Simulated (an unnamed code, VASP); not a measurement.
## BeSe in VASP and in the unnamed code

```xyz
2
Lattice="0.0000 2.5350 2.5350 2.5350 0.0000 2.5350 2.5350 2.5350 0.0000" Properties=species:S:1:pos:R:3 pbc="T T T"
Be    0.0000    0.0000    0.0000
Se    1.2675    1.2675    1.2675
```

Alike in both runs: functional PBE; k mesh 6 × 6 × 6; occupations fermi-dirac, width 0.02 eV; no spin polarisation.

The unnamed code relaxed the structure, and its values are those at the end. VASP's run is a single point on that final structure, the one shown.

|  | VASP | unnamed code |
| --- | --- | --- |
| version | VASP 6.6.1 | unnamed code |
| potentials or method | VASP PAW PBE potentials, release 64 (Be, Se) | plane-wave PAW, scalar-relativistic |
| plane-wave cutoff (eV) | 520 | 420 |
| valence electrons in the cell | 8 | 18 |

|  | VASP | unnamed code | unnamed code less VASP |
| --- | --- | --- | --- |
| gap on the k mesh at the Fermi level (eV) | 2.52 | 2.53 | +0.013 |
| pressure (GPa) | 5.6 | 5.4 | -0.24 |

The functional is the same, so the differences come from potentials, cutoffs and numerics. The two sets of potentials don't hold the same shells in valence. The unnamed code warned: «stress_scf_threshold_loose».

A k mesh can miss the band edges. PBE gaps usually lie below the measured ones, often by a third to a half.

Cost of the runs:

- unnamed code: 3.3 s of wall time on 1 thread (processor not recorded), started by `dft run input.yaml --threads 1 --pin off --max-ram 2560MiB --backend cpu --events-out ev --progress --plain --runs-dir out`.

Each run was timed once on a host shared with other jobs, which can slow it. The unnamed code's time covers its whole relaxation. The unnamed code was a development build. These times show the scale of the cost.
